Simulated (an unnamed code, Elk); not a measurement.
# SrTiO3: computed DOS

```yaml
crystal:
  lattice:
    - [3.90500, 0.00000, 0.00000]
    - [0.00000, 3.90500, 0.00000]
    - [0.00000, 0.00000, 3.90500]
  atoms:
    - { symbol: Sr, position: [0.00000, 0.00000, 0.00000] }
    - { symbol: Ti, position: [0.50000, 0.50000, 0.50000] }
    - { symbol: O, position: [0.00000, 0.50000, 0.50000] }
    - { symbol: O, position: [0.50000, 0.00000, 0.50000] }
    - { symbol: O, position: [0.50000, 0.50000, 0.00000] }
```

The cell is COD entry 7212245, as deposited and not checked against the literature; nothing was relaxed.

Computed with Elk 11.2.3 with local patches, DFT, PBE, all-electron APW+lo, Dirac cores, scalar-relativistic bands.

Sampling and basis: a Γ-centred 6×6×6 k mesh, Fermi–Dirac smearing of 0.0544 eV, R·Kmax = 8 on the mean sphere radius, lmax = 10, no spin polarisation; local orbitals for empty d or f shells were added to the species files; the unnamed code's LAPW agrees with Elk's plain run of this crystal within 0.15 eV in the gap (where the two part, Elk's levels and gaps are left out).

**Question.** Which of the resolved shells contributes most in the top eV of the valence band?

**Answer.** O p, with 65 % of all states there; Ti d follows with 2 %.

**Question.** Where is the centre of the filled Ti d states between -14 eV and the top of the filled states?

**Answer.** -3.20 eV from the valence-band top.

**Question.** Tabulate the density of states.

**Answer.** States per eV and cell, averaged over 0.6 eV, from -5.0 to 3.5 eV, with energies (bin centres) from the valence-band top; empty bins are left out. The partial columns, the largest 5 alone, are parts inside the muffin-tin spheres by angular momentum, or the part between the spheres (interstitial), summed over atoms of an element.
```tsv
E (eV)	total	O p	interstitial	Ti d	Ti p	Sr p
-4.8	0.53	0.24	0.20	0.06	0.00	0.00
-4.2	3.87	1.77	1.48	0.48	0.03	0.02
-3.6	4.62	2.14	1.75	0.56	0.05	0.06
-3.0	5.88	2.82	2.35	0.44	0.10	0.09
-2.5	3.06	1.54	1.19	0.21	0.04	0.03
-1.9	2.61	1.44	0.97	0.10	0.02	0.02
-1.3	4.60	2.81	1.55	0.10	0.03	0.03
-0.7	4.67	3.00	1.48	0.09	0.02	0.02
-0.1	1.30	0.89	0.39	0.00	0.00	0.00
0.4	0.00	0.00	0.00	0.00	0.00	0.00
1.6	0.02	0.00	0.00	0.01	0.00	0.00
2.2	0.64	0.03	0.16	0.44	0.00	0.00
2.8	1.69	0.15	0.38	1.14	0.00	0.00
3.3	3.19	0.39	0.60	2.16	0.00	0.00
```

Wall-clock times with 5 atoms in the input: unnamed code, 46 s, on 2 threads of Arm Neoverse V1. The hosts were shared with other jobs. The unnamed code was a development build.
